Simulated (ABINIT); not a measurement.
HfS2:

```xyz
3
Lattice="3.6397 0.0000 0.0000 -1.8198 3.1520 0.0000 0.0000 0.0000 6.0556" Properties=species:S:1:pos:R:3 pbc="T T T"
Hf    0.0000    0.0000    0.0000
S     0.0000    2.1014    1.4294
S     1.8198    1.0507    4.6262
```

The cell is a database's computed one.

Program: ABINIT 10.8.3 (patched build). Alike in all runs: no spin polarisation; cell as given; smearing fermi-dirac 0.05 eV.

Problem. Order these runs on this cell by their band gap on the k mesh, lowest first.
A. level r2SCAN; potentials or basis JTH PAW PBE v2.0; k mesh 3 × 3 × 2; cutoff (eV) 653; fine-grid cutoff 1251.72 eV; mesh quality coarse
B. level OLYP; potentials or basis JTH PAW PBE v2.0; k mesh 8 × 8 × 5; cutoff (eV) 544; fine-grid cutoff 1088.46 eV; mesh quality not flagged
C. level BP86; potentials or basis JTH PAW PBE v2.0; k mesh 8 × 8 × 5; cutoff (eV) 544; fine-grid cutoff 1088.46 eV; mesh quality not flagged
D. level LDA; potentials or basis JTH PAW LDA v2.0; k mesh 10 × 10 × 6; cutoff (eV) 544; fine-grid cutoff 1088.46 eV; mesh quality not flagged

Solution. D (1.05 eV), C (1.20 eV), B (1.35 eV), A (1.75 eV).

Caveats: some runs use coarse meshes; spin-orbit coupling is left out, which moves the levels of the heavy elements; an odd mesh through Γ misses points on the zone boundary, where band edges often lie (some runs).

A k mesh can miss the band edges, odd and even meshes differently.

Wall times with 3 atoms in the input: r2SCAN single point, 36 s; LDA single point, 67 s; OLYP band structure, 2 min; BP86 band structure, 2 min. They ran on one thread of Arm Neoverse V1 or Arm Neoverse V2. Launch command: `abinit run.abi > log 2>&1`. The times give a sense of scale, and aren't a controlled comparison. The hosts were shared with other jobs, which can slow a run.
